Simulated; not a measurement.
Write the native input for the program that does the following.

```yaml
Task: single point
Functional: PBE
Potentials_or_basis: all-electron LAPW, scalar-relativistic
Cutoff: 221 eV (chosen from the basis error)
Basis_error_allowed: 0.001 eV/atom
k_mesh: 8 × 8 × 8
Occupations: gaussian, width 0.012 eV
Spin: no spin polarisation
```

LuSb:

```
Lu Sb
1.0
     0.00000    3.03933    3.03933
     3.03933    0.00000    3.03933
     3.03933    3.03933    0.00000
Lu Sb
1 1
Direct
  0.00000 0.00000 0.00000
  0.50000 0.50000 0.50000
```

The cell is a database's computed one.

One way to write it, as run:

input.yaml

```yaml
crystal:
  lattice:
    - [0.0, 3.0393308489, 3.0393308489]
    - [3.0393308489, 0.0, 3.0393308489]
    - [3.0393308489, 3.0393308489, 0.0]
  atoms:
    - { symbol: Lu, position: [0.0, 0.0, 0.0] }
    - { symbol: Sb, position: [0.5, 0.5, 0.5] }
kpoints:
  mp_grid: { grid: [8, 8, 8] }
scf:
  occupations: { method: gaussian, width: 0.012 }
hamiltonian:
  xc: pbe
  pseudopotentials: { kind: all_electron, lapw: { basis_error: 0.001 } }
output:
  forces: true
  stress: true
  eigenvalues: true
```

Potentials or basis: all-electron LAPW, scalar-relativistic.

Command:

```sh
$ dft run input.yaml --threads 1 --pin off --max-ram 3072MiB --backend cpu --events-out ev --progress --plain --runs-dir out
```

Results of the run:

```
Pressure               : 0.5 GPa
Band gap on the k mesh : none (metal or under the smearing width)
```

Run time: 9 s on 1 thread of Arm Neoverse V2, on a shared host, peak memory 0.32 GiB.
